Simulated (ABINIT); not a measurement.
# Re (P6_3/mmc) in ABINIT: positron lifetime with PBEsol

Aim: the positron lifetime of Re with PBEsol.

Program: ABINIT 10.8.3 (patched build). These are calculated values, not measurements. Logs are shortened: lines on timing, memory, paths and dates and some standing lists are left out, and cuts for length are marked. The log counts tension as positive stress, the text compression.

## (1) The structure

The structure is hexagonal, space group P6_3/mmc (No. 194). The conventional cell has a = 2.766 Å, b = 2.766 Å, c = 8.939 Å, α = 90.00°, β = 90.00°, γ = 120.00°. Around Re (site symmetry -6m2) lie 12 Re at 2.75 to 2.77 Å. Re (site symmetry -3m) is surrounded by 12 Re at 2.75 to 2.77 Å.

## (2) Positron lifetime, PBEsol

The input, run.abi:

```
# Datasets
ndtset 2

# Pseudopotentials
pp_dirpath "./"
pseudos "Re.GGA_PBE-JTH.xml"

# Structure
acell 3*1.0
rprim
     5.2277145291     0.0000000000     0.0000000000
    -2.6138572644     4.5273335859     0.0000000000
     0.0000000000     0.0000000000    16.8919692228
ntypat 1
znucl 75
natom 4
typat 1 1 1 1
xred
            2/3            1/3            3/4
            0.0            0.0            1/2
            1/3            2/3            1/4
            0.0            0.0            0.0

# Plane-wave basis
ecut 19.0
pawecutdg 38.0

# Exchange and correlation
ixc -116133

# SCF cycle
nstep 80

# Output
iomode 3
prteig 0
prtebands 0
prtwf 0

# Dataset 1: electrons
kptopt1 1
ngkpt1 8 8 2
nshiftk1 1
shiftk1 0.0 0.0 0.0
nband1 36
occopt1 3
tsmear1 0.1 eV
tolvrs1 1.0e-10
prtden1 1

# Dataset 2: positron in the electrons' density
positron2 1
ixcpositron2 1
getden2 1
kptopt2 0
nkpt2 1
kpt2 0.0 0.0 0.0
nband2 1
occopt2 2
occ2 1.0
posocc2 1.0
toldfe2 1.0e-7
nline2 10
nnsclo2 2
optforces2 0
optstress2 0
prtden2 0
```

Potentials or basis: JTH PAW PBE v2.0.

The run is started by

```
$ abinit run.abi > log 2>&1
```

run.abo:

```text
.Version 10.8.3 of ABINIT
 DATASET    1 : space group P6_3/m m c (#194); Bravais hP (primitive hexag.)
================================================================================
 Values of the parameters that define the memory need for DATASET  1.
     intxc =       0    ionmov =       0      iscf =      17    lmnmax =      18
     lnmax =       6     mgfft =      72  mpssoang =       3    mqgrid =    4688
     natom =       4  nloc_mem =       2    nspden =       1   nspinor =       1
    nsppol =       1      nsym =      24    n1xccc =       1    ntypat =       1
    occopt =       3   xclevel =       2
       mpw =        1601          nfft =       41472          nkpt =          20
 PAW method is used; the additional fine FFT grid is defined by:
   mgfftf=        96    nfftf =     86400
================================================================================
================================================================================

 DATASET    2 : space group P6_3/m m c (#194); Bravais hP (primitive hexag.)
================================================================================
 Values of the parameters that define the memory need for DATASET  2.
     intxc =       0    ionmov =       0      iscf =      17    lmnmax =      18
     lnmax =       6     mgfft =      72  mpssoang =       3    mqgrid =    4688
     natom =       4  nloc_mem =       2    nspden =       1   nspinor =       1
    nsppol =       1      nsym =      24    n1xccc =       1    ntypat =       1
    occopt =       2   xclevel =       2
       mpw =         797          nfft =       41472          nkpt =           1
 PAW method is used; the additional fine FFT grid is defined by:
   mgfftf=        96    nfftf =     86400
================================================================================
================================================================================

--------------------------------------------------------------------------------
------------- Echo of variables that govern the present computation ------------
--------------------------------------------------------------------------------
 -outvars: echo values of preprocessed input variables --------
            acell      1.0000000000E+00  1.0000000000E+00  1.0000000000E+00 Bohr
              amu      1.86207000E+02
             ecut      1.90000000E+01 Hartree
           getden1          0
           getden2          1
              ixc     -116133
           jdtset        1    2
           kptopt1          1
           kptopt2          0
         kptrlatt        8    0    0      0    8    0      0    0    2
          kptrlen1     3.37839384E+01
          kptrlen2     3.00000000E+01
            natom           4
            nband1         36
            nband2          1
           ndtset           2
            ngfft          24      24      72
          ngfftdg          30      30      96
             nkpt1         20
[... 419 lines left out ...]

 ----iterations are completed or convergence reached----

 Mean square residual over all n,k,spin=   73.981E-18; max=  73.981E-18
 reduced coordinates (array xred) for    4 atoms
       0.666666666667      0.333333333333      0.750000000000
       0.000000000000      0.000000000000      0.500000000000
       0.333333333333      0.666666666667      0.250000000000
       0.000000000000      0.000000000000      0.000000000000
 rms dE/dt=  0.0000E+00; max dE/dt=  0.0000E+00; dE/dt below (all hartree)
    1       0.000000000000      0.000000000000      0.000000000000
    2       0.000000000000      0.000000000000      0.000000000000
    3       0.000000000000      0.000000000000      0.000000000000
    4       0.000000000000      0.000000000000      0.000000000000

 cartesian coordinates (angstrom) at end:
    1      1.38319369604120     0.79858725272958     6.70413386543730
    2      0.00000000000000     0.00000000000000     4.46942257695820
    3      0.00000000005292     1.59717450545915     2.23471128847910
    4      0.00000000000000     0.00000000000000     0.00000000000000
 length scales=  1.000000000000  1.000000000000  1.000000000000 bohr
              =  0.529177210544  0.529177210544  0.529177210544 angstroms
 Fermi (or HOMO) energy (hartree) =  -0.44920   Average Vxc (hartree)=  -0.38636
 Eigenvalues (hartree) for nkpt=   1  k points:
 kpt#   1, nband=  1, wtk=  1.00000, kpt=  0.0000  0.0000  0.0000 (reduced coord)
  -0.44920

--- !EnergyTerms
iteration_state     : {dtset: 2, }
comment             : Components of total free energy in Hartree
kinetic             :  1.26237961140527E-01
local_psp           : -7.38143295279533E-01
PAW spherical_terms :  1.67679779404301E-02
positronic          : -5.95137356198574E-01
electronic          : -3.21202582407861E+02
electron_positron_interaction:  1.45806167819171E-01
total_energy        : -3.21651913596240E+02
total_energy_eV     : -8.75259445762620E+03
...

--- !EnergyTermsDC
iteration_state     : {dtset: 2, }
comment             : '"Double-counting" decomposition of free energy'
band_energy         : -4.49203126009339E-01
PAW spherical_terms :  0.00000000000000E+00
electron_positron_dc: -1.45806167819161E-01
positronic          : -5.95009293828536E-01
electronic          : -3.21202582407861E+02
electron_positron_interaction:  1.45806167819171E-01
total_energy_dc     : -3.21651785533870E+02
total_energy_dc_eV  : -8.75259097287159E+03
...

== END DATASET(S) ==============================================================
================================================================================

 -outvars: echo values of variables after computation  --------
            acell      1.0000000000E+00  1.0000000000E+00  1.0000000000E+00 Bohr
           etotal1    -3.2120258241E+02
           etotal2    -3.2165178553E+02
            fcart1     1.4164458144E-28 -2.7507326158E-28  5.6040422154E-31
                      -1.2876780131E-29  5.2040887325E-29  6.2267135727E-32
                      -1.1589102118E-28  1.7099148693E-28 -6.8493849300E-31
                      -1.2876780131E-29  5.2040887325E-29  6.2267135727E-32
            fcart2     9.9999999999E+99  9.9999999999E+99  9.9999999999E+99
                       9.9999999999E+99  9.9999999999E+99  9.9999999999E+99
                       9.9999999999E+99  9.9999999999E+99  9.9999999999E+99
                       9.9999999999E+99  9.9999999999E+99  9.9999999999E+99
            rprim      5.2277145291E+00  0.0000000000E+00  0.0000000000E+00
                      -2.6138572644E+00  4.5273335859E+00  0.0000000000E+00
                       0.0000000000E+00  0.0000000000E+00  1.6891969223E+01
           strten1     2.3928237106E-04  2.3928237213E-04  2.8086298050E-04
                       0.0000000000E+00  0.0000000000E+00 -2.4090039687E-12
           strten2     9.9999999999E+99  9.9999999999E+99  9.9999999999E+99
                       9.9999999999E+99  9.9999999999E+99  9.9999999999E+99
           xangst      1.3831936960E+00  7.9858725273E-01  6.7041338654E+00
                       0.0000000000E+00  0.0000000000E+00  4.4694225770E+00
                       5.2917671142E-11  1.5971745055E+00  2.2347112885E+00
                       0.0000000000E+00  0.0000000000E+00  0.0000000000E+00
             xred      6.6666666667E-01  3.3333333333E-01  7.5000000000E-01
                       0.0000000000E+00  0.0000000000E+00  5.0000000000E-01
                       3.3333333333E-01  6.6666666667E-01  2.5000000000E-01
                       0.0000000000E+00  0.0000000000E+00  0.0000000000E+00
 Calculation completed.
```

Wall time 51 s (1 thread of Arm Neoverse V1, shared host); peak memory 0.13 GiB.

What came out:

| Property | Result |
| --- | --- |
| Free energy | -8740.3675 eV |
| Band gap on the k mesh | none (metal or under the smearing width) |
| Positron lifetime, one positron a cell | 97 ps |
| Positron lifetime, core in the independent-particle model | 96 ps |
| Positron lifetime | 95 ps |

Caveat: the PAW basis is incomplete for the positron. The run has no spin-orbit coupling, so splittings on Re are missing.
